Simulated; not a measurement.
SnSe2:

```
Sn Se
1.0
     3.81100    0.00000    0.00000
    -1.90550    3.30042    0.00000
     0.00000    0.00000    6.13600
Sn Se
1 2
Direct
  0.00000 0.00000 0.00000
  0.66667 0.33333 0.75100
  0.33333 0.66667 0.24900
```

```yaml
Program: an electronic-structure code
Task: relaxation of cell and atoms
Functional: RPBE
Dispersion: D3(BJ)
Potentials_or_basis: built-in PAW
Cutoff: "420 eV (not typed: the program's choice for these potentials)"
k_mesh: 8 × 8 × 5
Occupations: fermi-dirac, width 0.05 eV
Spin: no spin polarisation
```

At the start: volume 25.73 Å³/atom.

Q: Where does the relaxation end?

A: It ends after 8 steps and the volume is 20.62 Å³/atom (-19.8 %); space group P-3m1 (No. 164, to 0.05 Å).

The path:
```
step  energy change (eV)  largest force (eV/Å)  volume (Å³)
   1              0.0000                0.2318        77.18
   2             -0.2675                0.0538        68.62
   3             -0.3531                0.2242        63.09
   4             -0.3854                0.0344        60.47
   5             -0.3931                0.0117        62.18
   6             -0.3944                0.0155        61.87
   7             -0.3944                0.0002        61.86
   8             -0.3915                0.0016        61.86
```

Final structure:
```xyz
3
Lattice="3.6299 0.0000 0.0000 -1.8149 3.1436 0.0000 0.0000 0.0000 5.4213" Properties=species:S:1:pos:R:3 pbc="T T T"
Sn    0.0000    0.0000    0.0000
Se    1.8149    1.0479    3.8092
Se    0.0000    2.0957    1.6120
```

Caveat: the volume moved by over 15 %; the plane-wave basis is chosen anew once the cell has moved, so the energies of steps on either side of that aren't comparable; the volume moved by -20 % from the deposited cell, more than functionals usually miss; the PAW data sets come from PBE, with cores solved anew for the run's functional, which leaves a small shift of forces and pressure.

The RPBE+D3(BJ) cell relaxation behind this (3 atoms in its input) took 40 s on 2 threads of Intel Xeon at 2.5 GHz (Skylake/Cascade Lake), with a peak memory of 0.45 GiB. Launch command: `dft run input.yaml --threads 2 --pin off --max-ram 5632MiB --backend cpu --events-out ev --progress --plain --runs-dir out`. The host was shared, so the time is rough. The program was a development build.
